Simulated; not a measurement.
# YbAs (Fm-3m): further runs

The runs below take YbAs through single point, equation of state, with PBEsol.

Program: an electronic-structure code. These are calculated values, not measurements. Logs are shortened: lines on timing, memory, paths and dates and some standing lists are left out, and cuts for length are marked.

## Step 1: The structure

Symmetry: Fm-3m, No. 225, cubic system. Conventional cell: a = 5.698 Å, b = 5.698 Å, c = 5.698 Å, α = 90.00°, β = 90.00°, γ = 90.00°. Yb (site symmetry m-3m) is surrounded by 6 As at 2.85 Å. Around As (site symmetry m-3m) lie 6 Yb at 2.85 Å.

## Step 2: Single point, PBEsol, collinear spin, ferromagnetic start, 21.74 Å³/atom (volume scaled by 0.94)

The input, input.yaml:

```yaml
crystal:
  lattice:
    - [0.0, 2.7908408237, 2.7908408237]
    - [2.7908408237, 0.0, 2.7908408237]
    - [2.7908408237, 2.7908408237, 0.0]
  atoms:
    - { symbol: Yb, position: [0.0, 0.0, 0.0], spin: 1.0 }
    - { symbol: As, position: [0.5, 0.5, 0.5] }
hamiltonian:
  xc: pbesol
  pseudopotentials: { kind: paw }
magnetization:
  spin_polarized: true
kpoints:
  mp_grid: { grid: [8, 8, 8] }
scf:
  occupations: { method: fermi_dirac, width: 0.05 }
output:
  forces: true
  stress: true
  eigenvalues: true
```

Potentials or basis: built-in PAW.

The run is started by

```
$ dft run input.yaml --threads 2 --pin off --max-ram 5120MiB --backend cpu --events-out ev --progress --plain --runs-dir out
```

Log:

```text
Warning: where an SCF of this run starts from atoms to list the orders of its open shells, Yb (site 0, from 0) starts with 0.44 μB on its 4f shell and 0.44 μB on its 5d shell, in the place of the 1.00 μB that the deck gives it: its open shells can hold no more by Hund's first rule. To start from spheres of the given moment, type scf.initial_density.shell_occupations: []
Warning: RAYON_NUM_THREADS=2 ignored (pool sized by the plan → 2); use --threads N
Engine: dft, x86_64-unknown-linux-gnu
Pseudopotentials: kind: paw
Pseudopotential: Yb, paw, valence charge 24, recommended cutoff 420 eV (normal), Yb.paw
Pseudopotential: As, paw, valence charge 15, recommended cutoff 420 eV (normal), As.paw
Functional definition: PBEsol
  exchange = pbesol_x
  correlation = pbesol_c
Crystal: 2 atoms, lattice volume = 43.475 Å³
Basis set: ecut = 420 eV, 869 PW (Γ), exchange–correlation on 54×54×54 points (8 copies of the dense FFT grid, shifted against one another)
Bands: 24, of which v1, the nominal top of the filled ones, is band 20 counted from 1 (19 counted from 0)
Symmetry: 48 space group operations
Space group: Fm-3m (ITA 225), of the structure as read, at distance tolerance 3.5e-5 Å
Magnetic group: BNS 225.116 (UNI 1618), of the structure as read, at distance tolerance 3.5e-5 Å
k-points: 29 of 512
Non-local potential: Yb, projectors of the file, l = 0: 3, l = 1: 2, l = 2: 2, l = 3: 3
Non-local potential: As, projectors of the file, l = 0: 2, l = 1: 2, l = 2: 3, l = 3: 1
PAW form: soft (Blöchl's): semilocal exchange-correlation on the pseudo side does not see the compensation charge
PAW frozen core: Yb, regenerated for the run's functional, and the local potential with it (the file was generated under x = pbe(κ = 0.804, μ = 0.2195149727645171), c = pbe(β = 0.06672455060314922))
PAW frozen core: As, regenerated for the run's functional, and the local potential with it (the file was generated under x = pbe(κ = 0.804, μ = 0.2195149727645171), c = pbe(β = 0.06672455060314922))
PAW one-centre angular grid: Yb, 590 points (default); XC on 64 Gauss nodes
PAW one-centre angular grid: As, 590 points (default); XC on 64 Gauss nodes
Initial density: superposition of atomic densities (chi_scale 0.1, normalization cell)
Starting moments: Σ|m| = 1 μB on 1 of 2 sites
Initial wavefunctions: pseudopotential atomic-orbital guess
Functional: x = pbesol(κ = 0.804, μ = 0.12345679012345678), c = pbesol(β = 0.046)
iter 1 solved again at ethr=2.64e-3 eV; its pass at ethr=3.10e-3 eV (dr2=1.03e0 eV) is discarded
SCF iter   1: F=—  HF=-18491.936306 eV  |F-HF|=—  |Δ(HF+E_count)|=         —  Δρ=4.34e-2 (↑4.34e-2 ↓1.47e-2)  dr2=1.03e0  dr2_m=1.94e-1  M=0.224 μB ∫|m|=0.225 μB  β_m=0.30  ethr=2.64e-3  ⟨swp⟩=1.0  Hψ=7727  notcnv=0
Mixer restart at iter 1: flushing history
preconditioner: auto → Kerker (q_TF=auto, 2.679 Å⁻¹)  [metal: Δε(μ)=0.018 eV  Ē_g=11.167 eV  σ=0.050 eV  W_gap=0.09  n_scr=14 (ndim 8)  ℏωp=29.3 eV  f_vac=0.000  D(μ)=3.00/eV (n_scr^D=26)]
spin=Collinear: Kerker preconditioning applied to the charge; magnetization (m = ρ↑ − ρ↓) channel mixes plain (no charge-response kernel on spin).
SCF iter   2: F=—  HF=-18491.934630 eV  |F-HF|=—  |Δ(HF+E_count)|=   1.68e-3  Δρ=2.49e-2 (↑2.49e-2 ↓1.40e-2)  dr2=3.44e-1  dr2_m=1.04e-1  M=0.203 μB ∫|m|=0.204 μB  β_m=0.42  ethr=2.64e-3  ⟨swp⟩=3.0  Hψ=2329  notcnv=0
SCF iter   3: F=—  HF=-18491.892437 eV  |F-HF|=—  |Δ(HF+E_count)|=   4.22e-2  Δρ=1.93e-2 (↑1.93e-2 ↓7.11e-3)  dr2=2.83e-1  dr2_m=3.13e-2  M=0.170 μB ∫|m|=0.170 μB  β_m=0.47  ethr=8.82e-4  ⟨swp⟩=2.7  Hψ=2980  notcnv=0  defer=2
SCF iter   4: F=—  HF=-18491.858523 eV  |F-HF|=—  |Δ(HF+E_count)|=   3.39e-2  Δρ=3.29e-3 (↑3.29e-3 ↓2.77e-3)  dr2=1.30e-2  dr2_m=1.54e-3  M=0.088 μB ∫|m|=0.088 μB  β_m=0.57  ethr=7.25e-4  ⟨swp⟩=3.1  Hψ=2701  notcnv=0  defer=2
SCF iter   5: F=—  HF=-18491.856744 eV  |F-HF|=—  |Δ(HF+E_count)|=   1.78e-3  Δρ=2.75e-3 (↑1.19e-3 ↓2.75e-3)  dr2=2.52e-3  dr2_m=3.63e-4  M=0.061 μB ∫|m|=0.064 μB  β_m=0.79  ethr=3.34e-5  ⟨swp⟩=2.3  Hψ=3310  notcnv=0  defer=2
SCF iter   6: F=—  HF=-18491.861542 eV  |F-HF|=—  |Δ(HF+E_count)|=   4.80e-3  Δρ=1.98e-3 (↑1.31e-3 ↓1.98e-3)  dr2=2.93e-4  dr2_m=1.06e-3  M=0.051 μB ∫|m|=0.051 μB  β_m=0.89  ethr=6.45e-6  ⟨swp⟩=2.0  Hψ=2590  notcnv=0  defer=2
SCF iter   7: F=—  HF=-18491.862239 eV  |F-HF|=—  |Δ(HF+E_count)|=   6.97e-4  Δρ=1.52e-3 (↑1.15e-3 ↓1.52e-3)  dr2=1.39e-4  dr2_m=7.01e-4  M=0.035 μB ∫|m|=0.035 μB  β_m=0.95  ethr=7.52e-7  ⟨swp⟩=2.1  Hψ=2537  notcnv=0  defer=2
SCF iter   8: F=—  HF=-18491.862203 eV  |F-HF|=—  |Δ(HF+E_count)|=   3.59e-5  Δρ=1.16e-3 (↑1.16e-3 ↓9.94e-4)  dr2=1.95e-5  dr2_m=4.58e-4  M=0.027 μB ∫|m|=0.027 μB  β_m=0.39  ethr=3.56e-7  ⟨swp⟩=3.1  Hψ=3196  notcnv=0  defer=2
SCF iter   9: F=—  HF=-18491.862190 eV  |F-HF|=—  |Δ(HF+E_count)|=   1.28e-5  Δρ=9.12e-4 (↑9.12e-4 ↓3.81e-4)  dr2=1.00e-4  dr2_m=1.62e-4  M=0.014 μB ∫|m|=0.014 μB  β_m=0.99  ethr=5.00e-8  ⟨swp⟩=3.0  Hψ=3020  notcnv=0  defer=2
SCF iter  10: F=—  HF=-18491.862158 eV  |F-HF|=—  |Δ(HF+E_count)|=   3.13e-5  Δρ=3.96e-4 (↑1.39e-4 ↓3.96e-4)  dr2=3.05e-5  dr2_m=2.80e-5  M=-0.006 μB ∫|m|=0.006 μB  β_m=0.99  ethr=5.00e-8  ⟨swp⟩=2.5  Hψ=2709  notcnv=0  defer=2
SCF iter  11: F=—  HF=-18491.862171 eV  |F-HF|=—  |Δ(HF+E_count)|=   1.21e-5  Δρ=1.89e-5 (↑8.36e-6 ↓1.89e-5)  dr2=1.49e-7  dr2_m=4.64e-8  M=0.001 μB ∫|m|=0.001 μB  β_m=1.00  ethr=5.00e-8  ⟨swp⟩=2.5  Hψ=2631  notcnv=0  defer=2
SCF iter  12: F=—  HF=-18491.862171 eV  |F-HF|=—  |Δ(HF+E_count)|=   1.65e-8  Δρ=2.05e-5 (↑2.05e-5 ↓1.63e-5)  dr2=2.78e-8  dr2_m=1.32e-7  M=0.001 μB ∫|m|=0.001 μB  β_m=1.00  ethr=3.83e-10  ⟨swp⟩=2.8  Hψ=3109  notcnv=0  defer=2
SCF iter  13: F=—  HF=-18491.862171 eV  |F-HF|=—  |Δ(HF+E_count)|=   2.69e-8  Δρ=4.78e-6 (↑4.78e-6 ↓2.94e-6)  dr2=2.32e-8  dr2_m=3.90e-10  M=-0.000 μB ∫|m|=0.000 μB  β_m=1.00  ethr=7.13e-11  ⟨swp⟩=2.6  Hψ=2402  notcnv=0  defer=2
SCF iter  14: F=—  HF=-18491.862171 eV  |F-HF|=—  |Δ(HF+E_count)|=   2.02e-8  Δρ=3.37e-6 (↑3.37e-6 ↓6.53e-7)  dr2=4.02e-9  dr2_m=1.38e-9  M=-0.000 μB ∫|m|=0.000 μB  β_m=0.95  ethr=5.94e-11  ⟨swp⟩=2.0  Hψ=2510  notcnv=0  defer=2
SCF iter  15: F=-18491.862171 eV  HF=-18491.862171 eV  |F-HF|=2.42e-8  |Δ(HF+E_count)|=   4.70e-9  Δρ=3.47e-6 (↑3.39e-6 ↓3.47e-6)  dr2=1.94e-8  dr2_m=7.36e-13  M=0.000 μB ∫|m|=0.000 μB  ethr=1.03e-11  ⟨swp⟩=2.6  Hψ=5348  notcnv=0
SCF 1 converged in 15 iterations: F = -18491.862171 eV  dr2 = 1.94e-8
WARN: the starting moments were not kept: the SCF closed with an absolute magnetisation of 4.7e-6 μB, where they sum to 1 μB in size (1 site). That is at most 0.1 of that sum. Measured as dr2_m measures the in/out step, that magnetisation stands 4.5e-11 eV from none, at or under the dr2_threshold of 1.0e-7 eV: it is no larger than a step whose dr2_m would equal this threshold. The system may hold no moment; this SCF shows only that its start led to no more than that. To try another start: raise the starting moments (crystal.atoms[].spin, magnetization.per_species, magnetization.initial_magnetization, or on a non-collinear deck that types none of these the spinor_matrix: blocks that start its atoms; where the total moment is fixed, keep their sum and leave initial_magnetization as it is; typed ones take the place of any that the run laid by itself, positive ones on a crystal's lanthanoids without a Hubbard term where scf.initial_density.shell_occupations: [] is typed) or, if the notice of its spin-set hold's release reads "site moments contracting" or "site moments show no strong build", lengthen the hold (scf.mixing.spin_hold: { on: { confirm: 4 } }). Each may lead to a state that holds a moment. A second SCF, from the converged charge density, with the starting moments and any scf.initial_density.shell_occupations laid on it anew, would have followed, and was not run: the deck does not ask for one (magnetization.retry_lost_moments is false, the default). To let it run, set magnetization.retry_lost_moments: true and run the deck again, where that key's refused combinations let it; where memory then withholds it, that run's warning says so.
SCF converged after 15 iterations
Magnetization: 0.0000 μB (19.5000 up, 19.5000 down)
Absolute magnetization: 0.0000 μB (∫|ρ↑−ρ↓|, with the PAW one-centre terms)
Spin contamination: 0.0000 ħ² per cell (⟨S²⟩ above its minimum at these occupations)
Per-site moments (μB) at R_I (Å): [(4.42036385049004e-6, 1.1512218397762501), (2.3006893965983042e-7, 1.1512218397762501)]
Free energy (F): -18491.862171 eV
Harris-Foulkes:  -18491.862171 eV  (|F-HF|=2.42e-8)
Internal energy: -18491.832524 eV  (E = F + TS)
E sigma→0 (E₀):  -18491.847347 eV
Entropy (-TS):   -0.029647 eV (-14.823 meV/atom)
Fermi energy:    13.200774 eV
--- Per-component energies (eV) ---
  E_band       = -102.125563
  E_kinetic    = 472.218429
  E_local      = -7118.642517  (includes V_loc(G=0)·N_el)
  E_nonlocal   = -136.768846
  E_hartree    = 3303.029942
  E_xc         = -247.587320
  E_vxc        = -291.011649  (∫ρ·V_xc dr)
  E_paw        = -9016.978268  (= ΣΔE_a)
  E_vpaw       = 366.031558  (= ΣTr[D̂ρ^β])
  E_aug_tail   = 0.000009  (compensation charges beyond the density's cutoff)
  E_ewald      = -5749.199576
  E_core_change = 2.095623  (= ΣΔE_core)
  E_smearing   = -0.029647  (= −TS)
  E_closure    = 0.000000  (closes the sum)
  Σ components = -18491.862171   (vs F -18491.862171, Δ=0.00e0)
--- Forces (eV/Å), atoms counted from 1 ---
  atom   1  Yb    -0.00000000     0.00000000    -0.00000000
  atom   2  As     0.00000000    -0.00000000     0.00000000
  max |Σ_I F_I| component: 1.84e-30 eV/Å
--- Stress (GPa, compression-positive) ---
        4.522661      -0.000000       0.000000
        0.000000       4.522661      -0.000000
       -0.000000      -0.000000       4.522661
  P = ⅓ Tr σ = 4.5227 GPa (45.227 kbar)
--- Band table (eV; the first three rows and the last of 58) ---
  k-point 0 ↑: bands = ["-37.7289", "-20.9459", "-20.9459", "-20.9284", "-20.9284", "-20.9284", "-9.8895", "-9.8895", "-9.8895", "2.1313", "12.4424", "12.4424", "12.4424", "12.8203", "12.8755", "12.8755", "12.8755", "14.9439", "14.9439", "14.9439", "15.9708", "15.9708", "15.9708", "17.1011"]
  k-point 1 ↑: bands = ["-37.7278", "-20.9462", "-20.9462", "-20.9283", "-20.9282", "-20.9282", "-9.9288", "-9.8915", "-9.8915", "2.3494", "12.1935", "12.4149", "12.4149", "12.8227", "12.8616", "12.8616", "12.8759", "13.6679", "14.1455", "14.1455", "16.3549", "16.3617", "16.3617", "18.1631"]
  k-point 2 ↑: bands = ["-37.7251", "-20.9468", "-20.9468", "-20.9282", "-20.9278", "-20.9278", "-10.0214", "-9.8962", "-9.8962", "2.9352", "10.9298", "12.2901", "12.2901", "12.8163", "12.8331", "12.8331", "12.8770", "12.9669", "13.2608", "13.2608", "16.6352", "17.1852", "17.1852", "20.1313"]
  k-point 28 ↓: bands = ["-37.7191", "-20.9466", "-20.9447", "-20.9276", "-20.9276", "-20.9260", "-10.0325", "-10.0325", "-9.9760", "3.7650", "11.1541", "11.2711", "11.2711", "12.7794", "12.7794", "12.8143", "12.8201", "12.8201", "12.9063", "12.9761", "17.5886", "17.5886", "18.2720", "20.3269"]
```

It took 1.4 s on 2 threads of AMD EPYC 9B45 (Zen 5), shared host; peak memory 0.43 GiB.

What came out:

| Property | Result |
| --- | --- |
| Free energy | -18491.8622 eV |
| Pressure | 4.5 GPa |
| Band gap on the k mesh | none (metal or under the smearing width) |
| Net moment | 0.00 μB per cell |
| Absolute moment | 0.00 μB per cell |

Caveat: spin-orbit coupling is left out, which moves the levels of the heavy elements; without U or exact exchange the f levels are misplaced, which can shift volumes; the PAW data sets come from PBE, with cores solved anew for the run's functional, which leaves a small shift of forces and pressure; the starting moments weren't kept.

## Step 3: Single point, PBEsol, collinear spin, ferromagnetic start, 22.20 Å³/atom (volume scaled by 0.96)

input.yaml: that of step 2 with these lines changed.

```diff
@@ -2,5 +2,5 @@
   lattice:
-    - [0.0, 2.7908408237, 2.7908408237]
-    - [2.7908408237, 0.0, 2.7908408237]
-    - [2.7908408237, 2.7908408237, 0.0]
+    - [0.0, 2.8104952799, 2.8104952799]
+    - [2.8104952799, 0.0, 2.8104952799]
+    - [2.8104952799, 2.8104952799, 0.0]
   atoms:
```

Potentials or basis: built-in PAW.

The run is started by

```
$ dft run input.yaml --threads 2 --pin off --max-ram 5120MiB --backend cpu --events-out ev --progress --plain --runs-dir out
```

It took 1.4 s on 2 threads of AMD EPYC 9B45 (Zen 5), shared host; peak memory 0.47 GiB.

The run converged. Its results:

| Quantity | Value |
| --- | --- |
| Free energy | -18491.8833 eV |
| Pressure | 2.8 GPa |
| Band gap on the k mesh | none (metal or under the smearing width) |
| Net moment | 0.00 μB per cell |
| Absolute moment | 0.00 μB per cell |

Caveat: spin-orbit coupling is left out, which moves the levels of the heavy elements; without U or exact exchange the f levels are misplaced, which can shift volumes; the PAW data sets come from PBE, with cores solved anew for the run's functional, which leaves a small shift of forces and pressure; the starting moments weren't kept.

(Continued in part 2 of 2.)
